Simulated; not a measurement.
Cd2TeSe under changes of volume

One of the cells (32.066 Å³/atom); the others are scaled copies at fixed shape and fractional positions:

```
Te Cd Se
1.0
     2.24724    1.29744    7.33187
    -2.24724    1.29744    7.33187
     0.00000   -2.59489    7.33187
Te Cd Se
1 2 1
Direct
  0.37597 0.37597 0.37597
  0.50498 0.50498 0.50498
  0.99496 0.99496 0.99496
  0.87408 0.87408 0.87408
```

The cell comes from a database or a generator and needn't be the stable form of this composition.

```yaml
Program: an electronic-structure code
Functional: PBE
Potentials_or_basis: built-in PAW
Cutoff: "420 eV (not typed: the program's choice for these potentials)"
k_mesh: 7 × 7 × 7
Occupations: fermi-dirac, width 0.05 eV
Spin: no spin polarisation
```

```tsv
volume (Å³/atom)	energy over the lowest point (meV/atom)	pressure (GPa)	gap on the mesh (eV)	largest force (eV/Å)
30.142	?	?	?	?
30.783	19.17	3.1	0.29	0.059
31.425	8.92	2.0	0.25	0.038
32.066	2.68	1.1	0.22	0.020
32.707	0.00	0.3	0.18	0.016
33.349	0.52	-0.5	0.15	0.034
33.990	3.88	-1.2	0.12	0.051
```

What does the run at 30.142 Å³/atom give?

Energy over the lowest point 33.88 meV/atom; pressure 4.3 GPa; gap on the mesh 0.33 eV; largest force 0.082 eV/Å.

Worked out: A Birch-Murnaghan fit of order 3 (a polynomial in V^(-2/3)) to the other rows has its minimum at 32.92 Å³/atom with B0 = V·E''(V) = 39 GPa and B' = 4.8 at fixed shape and positions, which overstates the stiffness. It gives 33.88 meV/atom at 30.142 Å³/atom, against the run's 33.88, and -dE/dV = 4.3 GPa, against 4.3. A straight line through the other rows of the gap, of slope -1.72 eV per unit of ln V (its deformation potential), extrapolates to 0.32 eV, against the run's 0.33.

Energies are extrapolated to zero smearing.

Caveats: odd divisions of the mesh miss points on the zone boundary, where band edges often lie, so the gap on the mesh can be too wide; spin-orbit coupling is left out, which moves the levels of the heavy elements.

A mesh can miss the band edges.

Cost: 7 timed runs behind this (PBE single point; inputs of 4 atoms) took 11 to 19 s of wall time each (median 17 s), on 2 threads of Arm Neoverse V1. Launch command: `dft run input.yaml --threads 2 --pin off --max-ram 5120MiB --backend cpu --events-out ev --progress --plain --runs-dir out`. The hosts were shared with other jobs. The program was a development build.
